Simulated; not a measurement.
Structure: a 16-atom cell of Ta3N5 (Cmcm) from a materials database, at its r2SCAN minimum. Around Ta lie 6 N at 2.05–2.14 Å; around Ta lie 6 N at 1.95–2.26 Å; around N lie 3 Ta at 1.95–2.05 Å; around N lie 4 Ta at 2.03–2.26 Å; around N lie 4 Ta at 2.05–2.23 Å.

Space group Cmcm (No. 63). a = 3.872 Å, b = 10.260 Å, c = 10.297 Å, α = 90.00°, β = 90.00°, γ = 90.00°

| atom | site | symmetry | x | y | z |
| --- | --- | --- | --- | --- | --- |
| Ta | 4c | m2m | 0.5000 | 0.3033 | 0.2500 |
| Ta | 8f | m.. | 0.0000 | 0.1333 | 0.4400 |
| N | 8f | m.. | 0.5000 | 0.4530 | 0.3813 |
| N | 8f | m.. | 0.0000 | 0.3079 | 0.5741 |
| N | 4c | m2m | 0.5000 | 0.2630 | 0.7500 |

4 runs of the program on this cell differ in the functional (and in the settings that go with it). Levels are in eV from each run's valence top; v1 is the last filled band, c1 the first empty one.

Run A, mean stress +4.4 GPa (compression positive):

| point | v4 | v3 | v2 | v1 | c1 | c2 |
| --- | --- | --- | --- | --- | --- | --- |
| Γ | -0.84 | -0.54 | -0.30 | -0.08 | 1.49 | 1.72 |
| Y | -1.02 | -0.96 | -0.90 | -0.32 | 1.26 | 1.89 |
| C₀ | -1.49 | -1.15 | -0.94 | -0.52 | 1.86 | 2.32 |

Run B, mean stress -1.5 GPa (compression positive):

| point | v4 | v3 | v2 | v1 | c1 | c2 |
| --- | --- | --- | --- | --- | --- | --- |
| Γ | -0.91 | -0.60 | -0.38 | -0.04 | 2.50 | 2.72 |
| Y | -1.11 | -1.05 | -1.00 | -0.33 | 2.26 | 2.91 |
| C₀ | -1.58 | -1.24 | -1.00 | -0.54 | 2.83 | 3.33 |

Run C, mean stress -1.4 GPa (compression positive):

| point | v4 | v3 | v2 | v1 | c1 | c2 |
| --- | --- | --- | --- | --- | --- | --- |
| Γ | -0.93 | -0.62 | -0.40 | -0.04 | 3.20 | 3.42 |
| Y | -1.13 | -1.07 | -1.02 | -0.34 | 2.96 | 3.63 |
| C₀ | -1.61 | -1.26 | -1.02 | -0.55 | 3.53 | 4.04 |

Run D, mean stress 0.0 GPa (compression positive):

| point | v4 | v3 | v2 | v1 | c1 | c2 |
| --- | --- | --- | --- | --- | --- | --- |
| Γ | -0.87 | -0.58 | -0.32 | -0.07 | 1.81 | 2.03 |
| Y | -1.05 | -0.99 | -0.92 | -0.33 | 1.59 | 2.20 |
| C₀ | -1.51 | -1.18 | -0.95 | -0.53 | 2.15 | 2.63 |

Q: Match the runs to PBE, r2SCAN, HSE06, PBE0.

A: A is PBE, B is HSE06, C is PBE0, D is r2SCAN. In order of the gap: PBE 1.26, r2SCAN 1.59, HSE06 2.26, PBE0 2.96 eV. The stress vanishes for r2SCAN, which relaxed the cell.

(Simulation; spin polarisation is off.)

No spin-orbit coupling is included; it can move band edges with weight on the heavy atoms by tenths of an eV.

The stress of a hybrid is loosely converged in these runs.

The meshes of the hybrids are coarse, so their gaps aren't converged to the digits shown.

Wall time of the runs with 16 atoms in the input: r2SCAN single point, 11 s; PBE band structure, 21 s; PBE relaxation, 23 s; r2SCAN relaxation, 27 s; PBE0 single point, 92 s; HSE06 single point, 97 s. They ran on one NVIDIA H100 GPU, with 2 threads of AMD EPYC 7R13 (Zen 3). This isn't a like-for-like benchmark. The hosts were shared, and the program was a development build.
